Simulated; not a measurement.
## Straining YS

Level of theory: DFT PBEsol, scalar-relativistic, plane waves, PAW. (420 eV cutoff, 14×14×10 k-mesh, Gaussian smearing of 0.10 eV, no spin polarisation)

Starting point, cell and atoms relaxed:

```
CELL_PARAMETERS angstrom
2.73018 2.73018 0.00000
-2.73018 2.73018 0.00000
0.00000 0.00000 5.46036
ATOMIC_POSITIONS crystal
Y 0.50000 0.50000 0.00000
Y 0.00000 0.00000 0.50000
S 0.00000 0.00000 0.00000
S 0.50000 0.50000 0.50000
```

Deformation: biaxial strain in the a-b plane, with the length and tilt of c and the atoms relaxed, all within the symmetry that the strain leaves. Energies are extrapolated to zero smearing. Stress is positive in compression, on the Cartesian axes of the cell above. On this cell's mesh the reference holds a stress of up to 0.21 GPa.

Strains computed: -4.5, -3.0, -1.5, +1.5, +3.0, +4.5 %.

Q: At which strain does the energy stand 84.9 meV/atom over the relaxed crystal with σxx = 16.82, σyy = 16.82, σzz = -0.01 GPa?

A: -4.5 %.

Cost: 7 runs of about 13 core-minutes in all, on Arm Neoverse V1 (shared hosts).